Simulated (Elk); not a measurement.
## Bands of HoPd3

```
CELL_PARAMETERS angstrom
4.06200 0.00000 0.00000
0.00000 4.06200 0.00000
0.00000 0.00000 4.06200
ATOMIC_POSITIONS crystal
Ho 0.00000 0.00000 0.00000
Pd 0.00000 0.50000 0.50000
Pd 0.50000 0.00000 0.50000
Pd 0.50000 0.50000 0.00000
```

Atom numbers follow the list: Ho1, Pd2, Pd3, Pd4.

The geometry is COD entry 1523781, unchecked; take it as a test cell.

Where the f shell is localised, expect the real compound to differ from this run without U.

Runs of this kind can end on a higher state of the open shell or of the magnetic order, so this needn't be the ground state of the method.

Spin–orbit coupling is left out, though it moves levels of the heavy atoms by tenths of an eV or more.

Level of theory: Elk 11.2.3 with local patches, DFT, PBE, all-electron APW+lo, Dirac cores, scalar-relativistic bands.

The runs use a Γ-centred 7×7×7 k mesh, Fermi–Dirac smearing of 0.0272 eV, R·Kmax = 8 on the mean sphere radius, lmax = 10, spin-polarised from start moments Ho1 up, ending with a cell moment of 3.81 μB; no run of a second program bears this one out, and levels, gaps and moments can depend on Elk's basis and start.

Points in fractions of the reciprocal vectors of this cell: Γ (0, 0, 0), X (0, 0.5, 0), M (0.5, 0.5, 0), R (0.5, 0.5, 0.5). The path joins them by straight lines in the order Γ–X–M–Γ–R–X–R–M; legs that retrace an earlier one aren't tabulated. Energies are in eV from the Fermi level.

(1) Metal or insulator at this level of theory?

(2) Tabulate bands 36 to 42 of the spin-up channel, counted from the lowest band of the run, along the path.

Results:

(1) No gap opens: metallic or semimetallic.

(2) 
```tsv
k (1/Å)	point	band 36	band 37	band 38	band 39	band 40	band 41	band 42
0.00	Γ	-0.43	0.03	0.03	0.03	3.84	3.84	3.84
0.15		-0.49	-0.17	-0.17	0.03	2.83	3.80	3.80
0.31		-0.67	-0.67	-0.66	0.03	1.54	3.56	3.56
0.46		-1.23	-0.98	-0.80	0.03	0.24	3.13	3.13
0.62		-1.47	-1.25	-0.85	-0.76	0.03	2.74	2.75
0.77	X	-1.44	-1.42	-1.38	-0.75	0.03	2.59	2.60
0.93		-1.44	-1.37	-1.09	-0.83	-0.11	2.56	2.71
1.08		-1.41	-1.37	-1.04	-0.79	-0.46	2.45	2.91
1.24		-1.49	-1.35	-1.31	-0.85	-0.60	2.32	2.58
1.39		-1.80	-1.54	-1.28	-1.16	-0.62	2.23	2.30
1.55	M	-1.68	-1.62	-1.28	-1.25	-0.73	2.20	2.20
1.73		-1.77	-1.61	-1.33	-1.10	-0.53	2.17	2.38
1.91		-1.51	-1.50	-1.37	-0.77	-0.11	2.14	2.74
2.09		-1.33	-1.09	-0.99	-0.45	0.60	2.24	3.19
2.28		-0.96	-0.74	-0.64	-0.19	1.76	2.53	3.73
2.46		-0.52	-0.24	-0.19	-0.03	3.02	3.09	3.81
2.64	Γ	-0.43	0.03	0.03	0.03	3.84	3.84	3.84
2.83		-0.53	-0.24	-0.24	-0.04	3.20	3.21	3.22
3.02		-0.94	-0.93	-0.89	-0.13	2.02	2.76	2.76
3.21		-1.40	-1.17	-1.15	-0.18	1.01	2.51	2.51
3.41		-1.93	-1.32	-1.29	-0.24	0.59	2.35	2.36
3.60		-1.27	-1.26	-1.05	-0.28	0.92	2.25	2.25
3.79		-0.63	-0.63	-0.30	0.17	1.62	2.14	2.14
3.98	R	-0.31	-0.31	-0.31	0.92	2.07	2.07	2.07
4.16		-0.63	-0.56	-0.32	0.26	1.53	2.16	2.23
4.34		-1.42	-1.11	-0.64	-0.37	0.49	2.35	2.59
4.53		-1.55	-1.52	-1.24	-0.42	-0.29	2.59	2.78
4.71		-1.56	-1.55	-1.19	-0.66	-0.39	2.74	2.76
4.89		-1.48	-1.39	-1.02	-0.87	-0.15	2.65	2.65
5.07	X	-1.44	-1.42	-1.38	-0.75	0.03	2.59	2.60
6.17	R	-0.31	-0.31	-0.31	0.92	2.07	2.07	2.07
6.36		-0.59	-0.59	-0.41	0.21	1.49	2.12	2.12
6.55		-1.21	-1.21	-0.88	-0.68	0.42	2.17	2.17
6.75		-1.72	-1.67	-1.34	-1.05	-0.43	2.19	2.19
6.94	M	-1.68	-1.62	-1.28	-1.25	-0.73	2.20	2.20
```

The Elk run behind this (4 atoms in its input) needed 6 min of wall time on one thread (processor not recorded).
